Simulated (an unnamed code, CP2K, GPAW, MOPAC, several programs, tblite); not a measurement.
# Many methods on one cell: LiNbO2 (P6_3/mmc)

LiNbO2 (P6_3/mmc) from a database of computed structures, relaxed with r2SCAN in the unnamed code, was computed with several methods. It is hexagonal, P6_3/mmc (No. 194); a = 2.903 Å, c = 10.435 Å in the conventional setting, 9.52 Å³ an atom. Around Li lie 6 O at 2.11 Å; around Nb lie 6 O at 2.14 Å and 6 Nb at 2.90 Å; around O lie 3 Li at 2.11 Å and 3 Nb at 2.14 Å. Spin-unpolarised throughout; all numbers are computed.

Space group P6_3/mmc (No. 194). a = 2.903 Å, b = 2.903 Å, c = 10.435 Å, α = 90.00°, β = 90.00°, γ = 120.00°
```csv
atom,site,symmetry,x,y,z
Li,2a,-3m.,0.0000,0.0000,0.0000
Nb,2d,-6m2,0.3333,0.6667,0.7500
O,4f,3m.,0.3333,0.6667,0.1232
```

Gaps and times are for a single point on this cell; volume and bulk modulus come from each method's own relaxation or energy curve at fixed shape, which is too stiff where a cell has free coordinates or axes. Times are rough, from shared hosts (Arm Neoverse V2), and each method has its own mesh and cell size. A dagger marks a closed or tiny gap in a crystal that DFT finds insulating: a failure of the method or a wrong SCF state. A double dagger marks a value from a curve with shape and coordinates held. PM6 (MOPAC), PM7 (MOPAC), GFN1-xTB (tblite) treat a cluster of cells at its zone centre, which samples few k points: where these miss a band edge, the gap comes out too large for that reason alone. Gaps from k meshes are read at a limited set of points (mesh, symmetry points, PBE's band edges), so each method's own least gap may be somewhat smaller. xTB and the PM methods were fitted mostly to molecules, and can miss a solid's gap by electronvolts. Minimal bases can be far off for gaps. GLLB-SC's gap includes the derivative discontinuity. d marks a direct gap, i an indirect one (no mark: not told apart), a dash a value that wasn't computed or didn't pass its checks.

```json
{"method": "light PBE (260 eV and a coarse mesh)", "kind": "light plane-wave", "gap (eV)": "1.66 d", "own volume (Å³/atom)": "–", "bulk modulus (GPa)": "–", "atoms computed": "8", "processor time": "1.5 s"}
{"method": "PBE", "kind": "semilocal", "gap (eV)": "1.66 d", "own volume (Å³/atom)": "9.72", "bulk modulus (GPa)": "214‡", "atoms computed": "8", "processor time": "7.3 s"}
{"method": "GFN1-xTB (tblite)", "kind": "tight binding", "gap (eV)": "0.20†", "own volume (Å³/atom)": "–", "bulk modulus (GPa)": "–", "atoms computed": "128", "processor time": "–"}
{"method": "r2SCAN", "kind": "semilocal", "gap (eV)": "1.84 d", "own volume (Å³/atom)": "9.52", "bulk modulus (GPa)": "233‡", "atoms computed": "8", "processor time": "17 s"}
{"method": "GLLB-SC (GPAW)", "kind": "model potential", "gap (eV)": "2.36", "own volume (Å³/atom)": "–", "bulk modulus (GPa)": "–", "atoms computed": "8", "processor time": "–"}
{"method": "PM6 (MOPAC)", "kind": "semi-empirical", "gap (eV)": "2.89", "own volume (Å³/atom)": "–", "bulk modulus (GPa)": "–", "atoms computed": "128", "processor time": "–"}
{"method": "PM7 (MOPAC)", "kind": "semi-empirical", "gap (eV)": "3.85", "own volume (Å³/atom)": "–", "bulk modulus (GPa)": "–", "atoms computed": "128", "processor time": "–"}
{"method": "PBE/SZV (CP2K)", "kind": "small basis", "gap (eV)": "1.69 d", "own volume (Å³/atom)": "9.99‡", "bulk modulus (GPa)": "212‡", "atoms computed": "8", "processor time": "–"}
{"method": "PBE/DZVP (CP2K)", "kind": "small basis", "gap (eV)": "1.68 d", "own volume (Å³/atom)": "9.70‡", "bulk modulus (GPa)": "216‡", "atoms computed": "8", "processor time": "–"}
```

Against r2SCAN (1.84 eV) and with closed or daggered gaps left aside, the nearest gap at the points sampled is that of PBE/SZV (CP2K) (-0.15 eV) and the farthest that of PM7 (MOPAC) (+2.01 eV). r2SCAN is only a yardstick of convenience: semilocal gaps usually lie below measured ones, which GLLB-SC and hybrids aim to mend.

Volumes against r2SCAN's: PBE +2.1 %.

Runs without a result: GFN2-xTB (tblite) (single point).

The runs are scalar-relativistic, without spin-orbit coupling.
